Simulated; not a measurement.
## ZrC under changes of volume

One of the cells (13.174 Å³/atom); the others are scaled copies at fixed shape and fractional positions:

```
Zr C
1.0
     3.39148    0.00000    0.00000
    -1.69574    2.93710    0.00000
     0.00000    0.00000    5.29005
Zr C
2 2
Direct
  0.66667 0.33333 0.75000
  0.33333 0.66667 0.25000
  0.00000 0.00000 0.50000
  0.00000 0.00000 0.00000
```

The cell comes from a database or a generator and needn't be the stable form of this composition.

```yaml
Program: an electronic-structure code
Functional: r2SCAN
Potentials_or_basis: all-electron LAPW, scalar-relativistic
Cutoff: 235 eV (chosen from the basis error)
Basis_error_allowed: 0.002 eV/atom
k_mesh: 9 × 9 × 5
Occupations: fermi-dirac, width 0.05 eV
Spin: no spin polarisation
```

```csv
volume (Å³/atom),energy over the lowest point (meV/atom),pressure (GPa)
12.383,?,?
12.647,8.11,7.5
12.910,0.08,2.4
13.174,0.00,-2.2
13.437,7.09,-6.4
13.701,20.65,-10.1
13.964,40.04,-13.5
```

Problem. What does the run at 12.383 Å³/atom give?

Solution. Energy over the lowest point 24.93 meV/atom; pressure 13.1 GPa.

Worked out: A Birch-Murnaghan fit of order 3 (a polynomial in V^(-2/3)) to the other rows has its minimum at 13.04 Å³/atom with B0 = V·E''(V) = 227 GPa and B' = 4.1 at fixed shape and positions, which overstates the stiffness. It gives 25.00 meV/atom at 12.383 Å³/atom, against the run's 24.93, and -dE/dV = 13.1 GPa, against 13.1.

Energies are extrapolated to zero smearing.

The runs don't all hold the same shells in valence.

Time and hardware: 7 timed runs behind this (r2SCAN single point; inputs of 4 atoms) took 13 to 16 s of wall time each (median 15 s), on 2 threads of Arm Neoverse V1. Launch command: `dft run input.yaml --threads 2 --pin off --max-ram 8192MiB --backend cpu --events-out ev --progress --plain --runs-dir out`. The hosts were shared with other jobs. The program was a development build.
